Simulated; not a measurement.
## Ti₃Hg: the relaxed cell by functional

Start: a database entry of this compound, its volume slightly rescaled.

```
Ti Hg
1.0
     5.23021    0.00000    0.00000
     0.00000    5.23021    0.00000
     0.00000    0.00000    5.23021
Ti Hg
6 2
Cartesian
  1.3076 0.0000 2.6151
  2.6151 3.9227 0.0000
  3.9227 0.0000 2.6151
  2.6151 1.3076 0.0000
  0.0000 2.6151 3.9227
  0.0000 2.6151 1.3076
  0.0000 0.0000 0.0000
  2.6151 2.6151 2.6151
```

Atoms and cell were relaxed at zero pressure with plane-wave PAW DFT (one set of PAW datasets, made under PBE, for all functionals; 420 eV, r2SCAN 500 eV; 6×6×6 Γ-centred mesh, fermi-dirac occupations of width 0.100 eV; no spin polarisation, no spin-orbit coupling, no dispersion correction), keeping the symmetry (Pm-3n, No. 223).

Which functional gives the smallest cell, and how wide is the spread?

The relaxed conventional cells:

```tsv
functional	a (Å)	volume (Å³/atom)	formation energy (eV/atom)
LDA	5.066	16.25	-0.246
PBEsol	5.123	16.80	-0.206
PBE	5.197	17.55	-0.121
r2SCAN	5.170	17.27	-0.154
```

LDA gives the smallest volume and PBE the largest, 8.0 % more, the usual order, since LDA overbinds and PBE's gradient terms loosen the lattice. PBEsol lies 3.4 % and r2SCAN 6.3 % over LDA. The formation energies span 0.13 eV an atom, lowest under LDA.

Caveats: each relaxation keeps the start's symmetry, so a distorted cell may lie lower; computed cells are at 0 K with fixed nuclei; no spin-orbit coupling, which moves formation energies of heavy elements; formation energies are at zero smearing against the elements' usual phases under the same functional, gases as free molecules, uncorrected.

Run times: 5 timed runs behind this (inputs of 8 atoms) took 25 to 52 s of wall time each (median 32 s), on 2 threads of Intel Xeon Platinum 8488C (Sapphire Rapids). Launch command: `dft run input.yaml --threads 2 --pin off --max-ram 5632MiB --backend cpu --events-out ev --progress --plain --runs-dir out`. The hosts were shared with other jobs. The program was a development build.
